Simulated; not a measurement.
A run of the program is set up as follows.

Contents of input.yaml:

```yaml
crystal:
  lattice:
    - [-2.1015, 2.1015, 4.8815]
    - [2.1015, -2.1015, 4.8815]
    - [2.1015, 2.1015, -4.8815]
  atoms:
    - { symbol: Yb, position: [0.0, 0.0, 0.0], spin: 1.0 }
    - { symbol: Ru, position: [0.25, 0.75, 0.5], spin: 1.0 }
    - { symbol: Ru, position: [0.75, 0.25, 0.5], spin: 1.0 }
    - { symbol: Ge, position: [0.625, 0.625, 0.0] }
    - { symbol: Ge, position: [0.375, 0.375, 0.0] }
hamiltonian:
  xc: lda
  pseudopotentials: { kind: paw }
magnetization:
  spin_polarized: true
kpoints:
  mp_grid: { grid: [9, 9, 9] }
scf:
  occupations: { method: fermi_dirac, width: 0.05 }
output:
  forces: true
  stress: true
  eigenvalues: true
relax:
  f_tol: 0.01
  max_steps: 40
  cell: { stress_tol: 0.05 }
```

Potentials or basis: built-in PAW.

Command:

```sh
$ dft run input.yaml --threads 2 --pin off --max-ram 5632MiB --backend cpu --events-out ev --progress --plain --runs-dir out
```

Q: Estimate the relaxed cell.

A: a = 5.721 Å, b = 5.721 Å, c = 5.721 Å, α = 137.49°, β = 137.49°, γ = 61.68°.

Q: What does it give for the relaxed volume?

A: 16.90 Å³/atom.

Q: What does it give for the space group after relaxing (to 0.05 Å)?

A: I4/mmm (No. 139).

Final structure:
```yaml
crystal:
  lattice:
    - [-2.07388, 2.07388, 4.91238]
    - [2.07388, -2.07388, 4.91238]
    - [2.07388, 2.07388, -4.91238]
  atoms:
    - { symbol: Yb, position: [0.00000, 0.00000, 0.00000] }
    - { symbol: Ru, position: [0.25000, 0.75000, 0.50000] }
    - { symbol: Ru, position: [0.75000, 0.25000, 0.50000] }
    - { symbol: Ge, position: [0.62796, 0.62796, 0.00000] }
    - { symbol: Ge, position: [0.37204, 0.37204, 0.00000] }
```

Caveat: spin-orbit coupling is left out, which moves the levels of the heavy elements; without U or exact exchange the f levels are misplaced, which can close gaps and shift moments and volumes; the PAW data sets come from PBE, with cores solved anew for the run's functional, which leaves a small shift of forces and pressure; the starting moments weren't kept. Zero-point motion and thermal expansion aren't in these numbers.

Cost: a run of the LDA cell relaxation behind this (5 atoms in its input) took 10 min (wall time) on 2 threads of AMD EPYC 7571, with a peak memory of 0.81 GiB. The host was shared with other jobs. The program was a development build.
